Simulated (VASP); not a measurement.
Al8H23O (a cell with a defect): single point with PBE

The system is Al8H23O (a cell with a defect).

```
CELL_PARAMETERS angstrom
-4.43090 -2.55818 3.92480
4.43090 -2.55818 3.92480
0.00000 5.11636 3.92480
ATOMIC_POSITIONS crystal
Al 0.00153 0.99647 0.99977
Al 0.48919 0.50731 0.00193
Al 0.50388 0.99641 0.49618
Al 0.99947 0.49889 0.49690
Al 0.49269 0.51081 0.49807
Al 0.00353 0.99847 0.50023
Al 0.00359 0.49612 0.00382
Al 0.50111 0.00053 0.00310
O 0.42089 0.57911 0.75000
H 0.93440 0.06560 0.75000
H 0.92265 0.56481 0.25000
H 0.43519 0.07735 0.25000
H 0.75037 0.42987 0.55308
H 0.25320 0.93260 0.56441
H 0.24346 0.42763 0.09061
H 0.75252 0.92845 0.06626
H 0.57237 0.75654 0.40939
H 0.07155 0.24748 0.43374
H 0.06740 0.74680 0.93559
H 0.57013 0.24963 0.94692
H 0.56275 0.43725 0.25000
H 0.07146 0.92854 0.25000
H 0.05685 0.42754 0.75132
H 0.57246 0.94315 0.74868
H 0.24345 0.56368 0.41082
H 0.75560 0.06584 0.43131
H 0.75190 0.56293 0.94601
H 0.25131 0.06245 0.93072
H 0.43707 0.24810 0.55399
H 0.93755 0.74869 0.56928
H 0.93416 0.24440 0.06869
H 0.43632 0.75655 0.08918
```

```yaml
Program: VASP 6.6.1
Task: single point
Functional: PBE
Potentials_or_basis: VASP PAW PBE potentials, release 64 (Al, O, H)
Cutoff: 520 eV
k_mesh: 3 × 3 × 3
Occupations: fermi-dirac, width 0.01 eV
Spin: collinear spin, typed start
```

```yaml
Pressure: 1.7 GPa
Largest_force: 0.020 eV/Å
Band_gap_on_the_k_mesh: none (metal or under the smearing width)
Net_moment: -0.02 μB per cell
Valence_electrons_inside_the_program's_atomic_spheres: Al 0.74, 0.75; O 5.09; H 0.60, 0.59, 0.58
```

Forces in eV/Å, atoms in the order of the input:
```
Al   0.003  0.003  0.002
Al  -0.010  0.015  0.008
Al   0.001  0.006 -0.008
Al   0.001 -0.007  0.005
Al  -0.010 -0.015 -0.008
Al   0.003 -0.003 -0.002
Al   0.001 -0.006  0.008
Al   0.001  0.007 -0.005
O    0.006  0.000  0.000
H   -0.001  0.000  0.000
H   -0.001 -0.002 -0.005
H   -0.001  0.002  0.005
H    0.001 -0.005 -0.001
H    0.003 -0.002  0.000
H    0.002  0.000  0.000
H    0.003 -0.002  0.001
H    0.002  0.000  0.000
H    0.003  0.002 -0.001
H    0.003  0.002  0.000
H    0.001  0.005  0.001
H    0.009  0.000  0.000
H    0.002  0.000  0.000
H   -0.003  0.000  0.004
H   -0.003  0.000 -0.004
H    0.000  0.004 -0.007
H   -0.004  0.000  0.003
H   -0.001  0.001 -0.002
H   -0.002  0.000  0.000
H   -0.001 -0.001  0.002
H   -0.002  0.000  0.000
H   -0.004  0.000 -0.003
H    0.000 -0.004  0.007
```

Stress tensor (GPa, compression positive):
```
1.09 0.00 0.00
0.00 2.08 0.82
0.00 0.82 1.98
```

Levels at points of the mesh, in eV from the Fermi level:
Spin up:
```csv
k point,band 24,band 25,band 26,band 27,band 28,band 29,band 30,band 31
"(0.00, 0.00, 0.00)",-0.28,-0.22,0.22,0.25,2.73,5.28,5.65,5.68
```
Spin down:
| k point | band 25 | band 26 | band 27 | band 28 | band 29 | band 30 |
| --- | --- | --- | --- | --- | --- | --- |
| (0.00, 0.00, 0.00) | -0.22 | 0.21 | 0.24 | 2.73 | 5.28 | 5.65 |

It took 3 min on 1 thread of Intel(R) Xeon(R) 6975P-C (Granite Rapids) (shared host), peak memory 0.5 GiB.
